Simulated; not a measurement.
Zn: equation of state with r2SCAN

The system is Zn.

```
Zn
1.0
     0.00000    1.96478    1.96478
     1.96478    0.00000    1.96478
     1.96478    1.96478    0.00000
Zn
1
Cartesian
  0.0000 0.0000 0.0000
```

This isn't the form of Zn at room conditions, which is hcp.

```json
{
 "Program": "unnamed code",
 "Task": "equation of state",
 "Functional": "r2SCAN",
 "Potentials or basis": "built-in PAW",
 "Cutoff": "500 eV",
 "Density cutoff": "2000 eV",
 "k mesh": "12 × 12 × 12",
 "Occupations": "fermi-dirac, width 0.05 eV",
 "Spin": "no spin polarisation"
}
```

| Item | Value |
| --- | --- |
| Equilibrium volume | 14.25 Å³/atom (rough: see the caveat) |
| Bulk modulus | 86 GPa (rough) |

Energy against volume, from the lowest point:
| volume (Å³/atom) | energy (meV/atom) |
| --- | --- |
| 14.259 | 0.00 |
| 14.563 | 1.81 |
| 14.866 | 6.64 |
| 15.169 | 14.11 |
| 15.473 | 23.90 |
| 15.776 | 35.71 |
| 16.080 | 49.28 |

All runs of the series together: 16 s on 2 threads of Arm Neoverse N1, on a shared host.

Caveat: the minimum lies near or beyond the end of the volumes run; the PAW data sets were made with another functional, which shifts forces and pressure a little.
